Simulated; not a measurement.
# Bi2Se3 (Paraguanajuatite) (R-3m) in the unnamed code: a series of runs, part 2 of 2

The unnamed code. Earlier steps stand in the parts before.

### Step 3. Relaxation of cell and atoms, PBE

input.yaml

```yaml
crystal:
  lattice:
    - [2.0715, 1.1959810826, 9.5453333333]
    - [-2.0715, 1.1959810826, 9.5453333333]
    - [0.0, -2.3919621653, 9.5453333333]
  atoms:
    - { symbol: Bi, position: [0.5992, 0.5992, 0.5992] }
    - { symbol: Bi, position: [0.4008, 0.4008, 0.4008] }
    - { symbol: Se, position: [0.7883, 0.7883, 0.7883] }
    - { symbol: Se, position: [0.2117, 0.2117, 0.2117] }
    - { symbol: Se, position: [0.0, 0.0, 0.0] }
hamiltonian:
  xc: pbe
  pseudopotentials: { kind: paw, level: accurate }
kpoints:
  mp_grid: { grid: [8, 8, 8] }
scf:
  occupations: { method: fermi_dirac, width: 0.05 }
output:
  forces: true
  stress: true
  eigenvalues: true
relax:
  f_tol: 0.01
  max_steps: 40
  cell: { stress_tol: 0.05 }
```

Potentials or basis: unnamed-code PAW earlier set.

Command:

```
dft run input.yaml --threads 2 --pin off --max-ram 5632MiB --backend cpu --events-out ev --progress --plain --runs-dir out
```

The program printed:

```text
Warning: RAYON_NUM_THREADS=2 ignored (pool sized by the plan → 2); use --threads N
basis.fft_grid_basis auto: the FFT boxes are laid along the combinations [[1, 0, -1], [0, 1, -1], [0, 0, 1]] of the cell's own vectors, 4.143, 4.143 and 9.840 Å long. The dense box has 36×36×80 points. Along the cell's own vectors, as sized, it would have 80×80×80, 4.94 times as many. Of the 12 symmetry operations that the crystal satisfies within crystal.symmetry.tolerance (time reversal apart; of a slab, those that keep its plane) the dense box along the cell's own vectors carries 12, and the one as laid loses 8 of those. basis.fft_grid_basis: typed keeps the cell's own vectors: state it where this run's energies or levels are differenced outside the engine with another run's, or held beside a run that keeps those vectors.
Engine: dft, aarch64-unknown-linux-gnu
Pseudopotentials: kind: paw, level: accurate
Pseudopotential: Bi, paw, valence charge 23, recommended cutoff 600 eV (high), Bi.paw
Pseudopotential: Se, paw, valence charge 16, recommended cutoff 580 eV (normal), Se.paw#accurate
Functional definition: PBE
  parameter kappa = 0.804
  parameter beta = 0.06672455060314922
  exchange = pbe_x(kappa = kappa, mu = beta*pi^2/3)
  correlation = pbe_c(beta = beta)
Crystal: 5 atoms, lattice volume = 141.890 Å³
Basis set: ecut = 600 eV, 4749 PW (Γ), FFT grids on a1−a3, a2−a3, a3, exchange–correlation on 72×72×160 points (8 copies of the dense FFT grid, shifted against one another)
Bands: 57, of which v1, the nominal top of the filled ones, is band 47 counted from 1 (46 counted from 0)
Symmetry: 12 space group operations
[... 204 lines left out ...]
       -0.000118       0.000000       0.000000
        0.000000      -0.000118      -0.000000
        0.000000      -0.000000       0.006359
  P = ⅓ Tr σ = 0.0020 GPa (0.020 kbar)
--- Band table (eV; the first three rows and the last of 65) ---
  k-point 0: bands = ["-145.5525", "-145.5525", "-83.6765", "-83.6765", "-83.6765", "-83.6765", "-83.6756", "-83.6756", "-39.2536", "-39.2536", "-39.2536", "-39.2536", "-39.2413", "-39.2413", "-39.2412", "-39.2412", "-39.2362", "-39.2361", "-39.1687", "-39.1610", "-39.1610", "-39.1332", "-39.1332", "-15.1218", "-15.1218", "-15.1204", "-15.1204", "-15.1140", "-15.1120", "-15.1039", "-15.1039", "-15.1017", "-15.1017", "-6.1052", "-5.5728", "-4.5386", "-1.6135", "-0.6668", "5.9258", "6.2036", "6.2036", "6.2329", "6.3659", "6.3659", "6.8209", "6.8209", "7.5339", "8.2392", "9.5260", "9.5260", "10.0430", "10.5709", "10.5709", "13.9100", "14.3438", "14.9699", "14.9699"]
  k-point 1: bands = ["-145.5525", "-145.5525", "-83.6766", "-83.6766", "-83.6766", "-83.6766", "-83.6756", "-83.6756", "-39.2536", "-39.2536", "-39.2536", "-39.2536", "-39.2413", "-39.2413", "-39.2412", "-39.2412", "-39.2361", "-39.2361", "-39.1687", "-39.1610", "-39.1610", "-39.1332", "-39.1332", "-15.1235", "-15.1218", "-15.1186", "-15.1172", "-15.1121", "-15.1100", "-15.1059", "-15.1045", "-15.1034", "-15.1017", "-5.9713", "-5.4519", "-4.4728", "-1.6755", "-0.8562", "5.1365", "5.4627", "5.8260", "5.8374", "6.2515", "6.5785", "6.8325", "7.0203", "7.3306", "8.9798", "9.6367", "9.8161", "10.0669", "10.7188", "10.9599", "13.7005", "14.2463", "14.8606", "15.1942"]
  k-point 2: bands = ["-145.5525", "-145.5525", "-83.6766", "-83.6766", "-83.6766", "-83.6766", "-83.6756", "-83.6756", "-39.2536", "-39.2536", "-39.2535", "-39.2535", "-39.2413", "-39.2413", "-39.2413", "-39.2412", "-39.2361", "-39.2361", "-39.1687", "-39.1611", "-39.1610", "-39.1332", "-39.1331", "-15.1286", "-15.1261", "-15.1118", "-15.1116", "-15.1101", "-15.1083", "-15.1057", "-15.1045", "-15.1032", "-15.1014", "-5.5844", "-5.1153", "-4.3151", "-1.9181", "-1.3668", "4.0430", "4.7680", "5.1164", "5.3048", "5.8156", "6.4074", "6.6435", "6.8252", "7.3740", "9.1071", "10.0095", "10.1414", "10.7111", "11.1866", "11.8127", "12.7968", "14.3225", "15.3012", "15.6569"]
  k-point 64: bands = ["-145.5525", "-145.5525", "-83.6765", "-83.6765", "-83.6765", "-83.6765", "-83.6756", "-83.6756", "-39.2536", "-39.2536", "-39.2536", "-39.2536", "-39.2413", "-39.2413", "-39.2412", "-39.2412", "-39.2362", "-39.2361", "-39.1687", "-39.1610", "-39.1610", "-39.1332", "-39.1332", "-15.1218", "-15.1218", "-15.1204", "-15.1204", "-15.1140", "-15.1120", "-15.1039", "-15.1039", "-15.1017", "-15.1017", "-6.0722", "-5.6465", "-4.4691", "-1.7372", "-0.5557", "5.6545", "6.1814", "6.1814", "6.4184", "6.4184", "6.6414", "6.7803", "6.7803", "7.2778", "8.3793", "9.6045", "9.6045", "10.0013", "10.4806", "10.4806", "13.9589", "14.5994", "14.8654", "14.8654"]
--- Relaxed structure (10 steps of the walk, 10 accepted, 2 SCFs on fresh bases) ---
  F+E_penalty+E_count = -48556.38330867 eV   max|allowed force component| = 2.324e-3 eV/Å   (the final SCF, on the basis selected at the relaxed cell)
  cell:  # Å, volume = 158.5427 Å³
    - [2.0953879206821306, 1.209772780044317, 10.423817932061159]
    - [-2.0953879206821306, 1.209772780044317, 10.423817932061159]
    - [8.538898681149148e-34, -2.419545560143235, 10.423817932054822]
  atoms:
    - { symbol: Bi, position: [0.6042774647590353, 0.6042774647590353, 0.6042774647590353] }
    - { symbol: Bi, position: [0.39572253524096457, 0.39572253524096457, 0.3957225352409645] }
    - { symbol: Se, position: [0.7790257790016505, 0.7790257790016505, 0.7790257790016505] }
    - { symbol: Se, position: [0.22097422099834962, 0.22097422099834962, 0.22097422099834965] }
    - { symbol: Se, position: [-7.269409733071834e-20, -7.269409733071917e-20, -7.269409733249718e-20] }
```

Run time: 6.4 min. Hardware: 2 threads of Arm Neoverse V1, shared host; peak memory 1.1 GiB.

What came out:

* Free energy: -48556.3833 eV
* Relaxed volume: 31.71 Å³/atom
* Relaxed cell: a = 10.701 Å, b = 10.701 Å, c = 10.701 Å, α = 22.58°, β = 22.58°, γ = 22.58°
* Space group after relaxing (to 0.05 Å): R-3m (No. 166)
* Energy gained by relaxing: 16.2 meV/atom
* Ionic steps: 12
* Pressure after relaxing: 0.0 GPa
* Band gap on the k mesh: 0.71 eV, direct

Forces in eV/Å, atoms in the order of the input:
```
Bi   0.000  0.000  0.002
Bi   0.000  0.000 -0.002
Se   0.000  0.000  0.001
Se   0.000  0.000 -0.001
Se   0.000  0.000  0.000
```

The path:
```tsv
step	energy change (eV)	largest force (eV/Å)	volume (Å³)
1	0.0000	0.1621	141.89
2	-0.0284	0.3692	153.92
3	-0.0651	0.0393	151.30
4	-0.0707	0.0690	152.04
5	-0.0741	0.0310	153.15
6	-0.0758	0.0038	155.01
7	-0.0759	0.0013	155.45
8	-0.0795	0.0014	155.45
9	-0.0804	0.0068	157.06
10	-0.0806	0.0039	158.22
11	-0.0806	0.0023	158.54
12	-0.0809	0.0023	158.54
```

Final structure:
```xyz
5
Lattice="2.0954 1.2098 10.4238 -2.0954 1.2098 10.4238 0.0000 -2.4195 10.4238" Properties=species:S:1:pos:R:3 pbc="T T T"
Bi    0.0000    0.0000   18.8966
Bi    0.0000    0.0000   12.3748
Se    0.0000    0.0000   24.3613
Se    0.0000    0.0000    6.9102
Se    0.0000    0.0000    0.0000
```

Caveat: the plane-wave basis is chosen anew once the cell has moved, so the energies of steps on either side of that aren't comparable; spin-orbit coupling is left out, which as a rule narrows the gap of such compounds by several tenths of an eV. A k mesh can miss the band edges.

### Step 4. Relaxation of cell and atoms, PBE

input.yaml, as its differences from that of step 3:

```diff
@@ -13,3 +13,3 @@
   xc: pbe
-  pseudopotentials: { kind: paw, level: accurate }
+  pseudopotentials: { kind: paw, source: jth }
 kpoints:
```

Potentials or basis: JTH PAW.

Command:

```
dft run input.yaml --threads 2 --pin off --max-ram 5632MiB --backend cpu --events-out ev --progress --plain --runs-dir out
```

The program printed:

```text
Warning: the checks of this Bi dataset prove no rule for summing its radial tables, as where they were carried onto another mesh than they were made on, and Gregory's rule is taken, under which a leading mesh point left out moves its sums only by what lay on the interval it spanned. That does not make them correct, and they differ from Quantum ESPRESSO's on this file; a re-export a fraction of a mesh step off can move them. hamiltonian.pseudopotentials.radial_quadrature: simpson_from_first_knot sums it by `pw.x`'s rule; on a PAW file no value gives `pw.x`'s numbers. What more to know: hamiltonian.pseudopotentials.radial_quadrature, in the input reference
Warning: the checks of this Se dataset prove no rule for summing its radial tables, as where they were carried onto another mesh than they were made on, and Gregory's rule is taken, under which a leading mesh point left out moves its sums only by what lay on the interval it spanned. That does not make them correct, and they differ from Quantum ESPRESSO's on this file; a re-export a fraction of a mesh step off can move them. hamiltonian.pseudopotentials.radial_quadrature: simpson_from_first_knot sums it by `pw.x`'s rule; on a PAW file no value gives `pw.x`'s numbers. What more to know: hamiltonian.pseudopotentials.radial_quadrature, in the input reference
Warning: RAYON_NUM_THREADS=2 ignored (pool sized by the plan → 2); use --threads N
basis.fft_grid_basis auto: the FFT boxes are laid along the combinations [[1, 0, -1], [0, 1, -1], [0, 0, 1]] of the cell's own vectors, 4.143, 4.143 and 9.840 Å long. The dense box has 72×72×180 points. Along the cell's own vectors, as sized, it would have 180×180×180, 6.25 times as many. Of the 12 symmetry operations that the crystal satisfies within crystal.symmetry.tolerance (time reversal apart; of a slab, those that keep its plane) the dense box along the cell's own vectors carries 12, and the one as laid loses 8 of those. basis.fft_grid_basis: typed keeps the cell's own vectors: state it where this run's energies or levels are differenced outside the engine with another run's, or held beside a run that keeps those vectors.
[... 2 set-up lines as earlier in the session ...]
[... 180 lines left out ...]
    - [-2.094206501221269, 1.2090906872005518, 10.430075437072164]
    - [-9.919335001367784e-35, -2.4181813744557377, 10.43007543706583]
  atoms:
    - { symbol: Bi, position: [0.6043454521255223, 0.6043454521255223, 0.6043454521255224] }
    - { symbol: Bi, position: [0.3956545478744778, 0.3956545478744778, 0.39565454787447785] }
    - { symbol: Se, position: [0.7789455989521126, 0.7789455989521126, 0.7789455989521126] }
    - { symbol: Se, position: [0.22105440104788746, 0.22105440104788746, 0.2210544010478875] }
    - { symbol: Se, position: [-1.4538819466433965e-19, -1.4538819466433984e-19, -1.4538819465918986e-19] }
```

Wall time 11 min (2 threads of Arm Neoverse V1, shared host); peak memory 2.7 GiB.

Results:

```yaml
Free_energy: -32392.9523 eV
Relaxed_volume: 31.69 Å³/atom
Relaxed_cell: a = 10.707 Å, b = 10.707 Å, c = 10.707 Å, α = 22.56°, β = 22.56°, γ = 22.56°
Space_group_after_relaxing_to_0.05_Å: R-3m (No. 166)
Energy_gained_by_relaxing: 15.5 meV/atom
Ionic_steps: 9
Pressure_after_relaxing: 0.0 GPa
Band_gap_on_the_k_mesh: 0.71 eV, direct
```

The path:
```tsv
step	energy change (eV)	largest force (eV/Å)	volume (Å³)
1	0.0000	0.1624	141.89
2	-0.0273	0.3674	153.57
3	-0.0624	0.0373	151.21
4	-0.0685	0.0684	151.99
5	-0.0730	0.0333	153.47
6	-0.0759	0.0087	156.06
7	-0.0764	0.0010	157.65
8	-0.0764	0.0014	158.46
9	-0.0773	0.0014	158.46
```

Final structure:
```xyz
5
Lattice="2.0942 1.2091 10.4301 -2.0942 1.2091 10.4301 0.0000 -2.4182 10.4301" Properties=species:S:1:pos:R:3 pbc="T T T"
Bi    0.0000    0.0000   18.9101
Bi    0.0000    0.0000   12.3801
Se    0.0000    0.0000   24.3734
Se    0.0000    0.0000    6.9168
Se    0.0000    0.0000    0.0000
```

Levels at points of the mesh, in eV from the valence-band top:
| k point | band 21 | band 22 | band 23 | band 24 | band 25 | band 26 | band 27 | band 28 |
| --- | --- | --- | --- | --- | --- | --- | --- | --- |
| (0.00, 0.00, 0.00) | -1.16 | -0.70 | -0.70 | 0.00 | 0.71 | 1.99 | 1.99 | 2.52 |
| (0.00, 0.00, -0.50) | -2.03 | -1.22 | -0.80 | -0.42 | 1.44 | 2.62 | 3.16 | 3.42 |
| (0.00, -0.50, -0.50) | -1.58 | -1.04 | -0.90 | -0.74 | 1.73 | 2.53 | 2.84 | 3.38 |
| (-0.50, -0.50, -0.50) | -0.89 | -0.74 | -0.74 | -0.25 | 0.84 | 2.07 | 2.07 | 2.48 |

Caveat: the plane-wave basis is chosen anew once the cell has moved, so the energies of steps on either side of that aren't comparable; spin-orbit coupling is left out, which as a rule narrows the gap of such compounds by several tenths of an eV. A k mesh can miss the band edges.

### Step 5. Relaxation of cell and atoms, PBE

input.yaml, as its differences from that of step 4:

```diff
@@ -13,3 +13,3 @@
   xc: pbe
-  pseudopotentials: { kind: paw, source: jth }
+  pseudopotentials: { kind: paw, source: dft }
 kpoints:
```

Potentials or basis: unnamed-code PAW earlier set.

Command:

```
dft run input.yaml --threads 2 --pin off --max-ram 5632MiB --backend cpu --events-out ev --progress --plain --runs-dir out
```

Wall time 5 min (2 threads of Arm Neoverse V1, shared host); peak memory 0.95 GiB.

It converged, with:

* Free energy: -48556.2749 eV
* Relaxed volume: 31.73 Å³/atom
* Relaxed cell: a = 10.708 Å, b = 10.708 Å, c = 10.708 Å, α = 22.57°, β = 22.57°, γ = 22.57°
* Space group after relaxing (to 0.05 Å): R-3m (No. 166)
* Energy gained by relaxing: 16.2 meV/atom
* Ionic steps: 11
* Pressure after relaxing: 0.0 GPa
* Largest force after relaxing: 0.004 eV/Å
* Band gap on the k mesh: 0.71 eV, direct

Forces on the atoms (eV/Å):
```
Bi   0.000  0.000 -0.004
Bi   0.000  0.000  0.004
Se   0.000  0.000 -0.001
Se   0.000  0.000  0.001
Se   0.000  0.000  0.000
```

The path:
```
step  energy change (eV)  largest force (eV/Å)  volume (Å³)
   1              0.0000                0.1618       141.89
   2             -0.0295                0.3690       153.91
   3             -0.0658                0.0382       151.41
   4             -0.0719                0.0700       152.16
   5             -0.0761                0.0265       153.58
   6             -0.0782                0.0046       155.76
   7             -0.0784                0.0014       156.46
   8             -0.0801                0.0015       156.46
   9             -0.0806                0.0046       157.75
  10             -0.0807                0.0037       158.63
  11             -0.0808                0.0037       158.63
```

Final structure:
```
CELL_PARAMETERS angstrom
2.09525 1.20969 10.43074
-2.09525 1.20969 10.43074
0.00000 -2.41939 10.43074
ATOMIC_POSITIONS crystal
Bi 0.60435 0.60435 0.60435
Bi 0.39565 0.39565 0.39565
Se 0.77894 0.77894 0.77894
Se 0.22106 0.22106 0.22106
Se 0.00000 0.00000 0.00000
```

Levels at points of the mesh, in eV from the valence-band top:
```
              k point  band 45  band 46  band 47  band 48  band 49  band 50
   (0.00, 0.00, 0.00)    -0.71    -0.71     0.00     0.71     2.00     2.00
  (0.00, 0.00, -0.50)    -1.22    -0.81    -0.42     1.44     2.63     3.17
 (0.00, -0.50, -0.50)    -1.05    -0.91    -0.74     1.73     2.54     2.84
(-0.50, -0.50, -0.50)    -0.75    -0.75    -0.26     0.85     2.07     2.07
```

Caveat: the plane-wave basis is chosen anew once the cell has moved, so the energies of steps on either side of that aren't comparable; spin-orbit coupling is left out, which as a rule narrows the gap of such compounds by several tenths of an eV.

### Step 6. Relaxation of cell and atoms, PBE

input.yaml, as its differences from that of step 5:

```diff
@@ -13,3 +13,3 @@
   xc: pbe
-  pseudopotentials: { kind: paw, source: dft }
+  pseudopotentials: { kind: nc, source: spms }
 kpoints:
```

Potentials or basis: SPMS NC.

Command:

```
dft run input.yaml --threads 2 --pin off --max-ram 5632MiB --backend cpu --events-out ev --progress --plain --runs-dir out
```

Wall time 7.4 min (2 threads of Arm Neoverse V1, shared host); peak memory 1 GiB.

Results (log left out):

```yaml
Free_energy: -13551.6870 eV
Relaxed_volume: 31.43 Å³/atom
Relaxed_cell: a = 10.591 Å, b = 10.591 Å, c = 10.591 Å, α = 22.85°, β = 22.85°, γ = 22.85°
Space_group_after_relaxing_to_0.05_Å: R-3m (No. 166)
Energy_gained_by_relaxing: 15.9 meV/atom
Ionic_steps: 15
Pressure_after_relaxing: 0.0 GPa
Largest_force_after_relaxing: 0.005 eV/Å
Band_gap_on_the_k_mesh: 0.63 eV, direct
```

Forces in eV/Å, atoms in the order of the input:
```
Bi   0.000  0.000  0.005
Bi   0.000  0.000 -0.005
Se   0.000  0.000  0.001
Se   0.000  0.000 -0.001
Se   0.000  0.000  0.000
```

Step by step:
| step | energy change (eV) | largest force (eV/Å) | volume (Å³) |
| --- | --- | --- | --- |
| 1 | 0.0000 | 0.1881 | 141.89 |
| 2 | 0.0022 | 0.3915 | 154.10 |
| 3 | -0.0510 | 0.0554 | 149.18 |
| 4 | -0.0529 | 0.0177 | 149.55 |
| 5 | -0.0530 | 0.0060 | 150.31 |
| 6 | -0.0687 | 0.0058 | 150.31 |
| 7 | -0.0721 | 0.0033 | 152.22 |
| 8 | -0.0719 | 0.0021 | 154.16 |
| 9 | -0.0772 | 0.0021 | 154.16 |
| 10 | -0.0775 | 0.0033 | 155.29 |
| 11 | -0.0771 | 0.0052 | 156.07 |
| 12 | -0.0790 | 0.0052 | 156.07 |
| 13 | -0.0788 | 0.0055 | 156.76 |
| 14 | -0.0786 | 0.0055 | 157.17 |
| 15 | -0.0795 | 0.0055 | 157.17 |

Final structure:
```
Bi Se
1.0
     2.09769    1.21110   10.31064
    -2.09769    1.21110   10.31064
     0.00000   -2.42221   10.31064
Bi Se
2 3
Direct
  0.60368 0.60368 0.60368
  0.39632 0.39632 0.39632
  0.78019 0.78019 0.78019
  0.21981 0.21981 0.21981
  0.00000 0.00000 0.00000
```

Levels at points of the mesh, in eV from the valence-band top:
```tsv
k point	band 35	band 36	band 37	band 38	band 39	band 40	band 41	band 42	band 43	band 44
(0.00, 0.00, 0.00)	-1.23	-1.23	-0.77	-0.77	0.00	0.63	1.91	1.91	2.45	2.98
(0.00, 0.00, -0.50)	-2.27	-2.12	-1.30	-0.85	-0.44	1.36	2.53	3.14	3.37	4.29
(0.00, -0.50, -0.50)	-2.14	-1.61	-1.13	-0.98	-0.78	1.68	2.45	2.78	3.32	4.03
(-0.50, -0.50, -0.50)	-1.16	-0.99	-0.82	-0.82	-0.26	0.80	2.00	2.00	2.40	2.87
```

Caveat: the plane-wave basis is chosen anew once the cell has moved, so the energies of steps on either side of that aren't comparable; spin-orbit coupling is left out, which as a rule narrows the gap of such compounds by several tenths of an eV.

### Step 7. Summary

| potentials or basis | cutoff (eV) | gap on the mesh (eV) | pressure (GPa) | relaxed volume (Å³/atom) |
| --- | --- | --- | --- | --- |
| unnamed-code PAW | 420 | 0.69 | 0.0 | 31.62 |
| unnamed-code PAW earlier set | 600 | 0.71 | 0.0 | 31.71 |
| JTH PAW | 1800 | 0.71 | 0.0 | 31.69 |
| unnamed-code PAW earlier set | 580 | 0.71 | 0.0 | 31.73 |
| SPMS NC | 816 | 0.63 | 0.0 | 31.43 |

Alike in all rows: task relaxation of cell and atoms; level PBE; no spin polarisation; cell relaxed; k mesh 8 × 8 × 8; smearing fermi-dirac 0.05 eV.

Caveats: the plane-wave basis is chosen anew once the cell has moved, so the energies of steps on either side of that aren't comparable; spin-orbit coupling is left out, which as a rule narrows the gap of such compounds by several tenths of an eV.

Absolute energies hang on the potentials; compare differences alone.
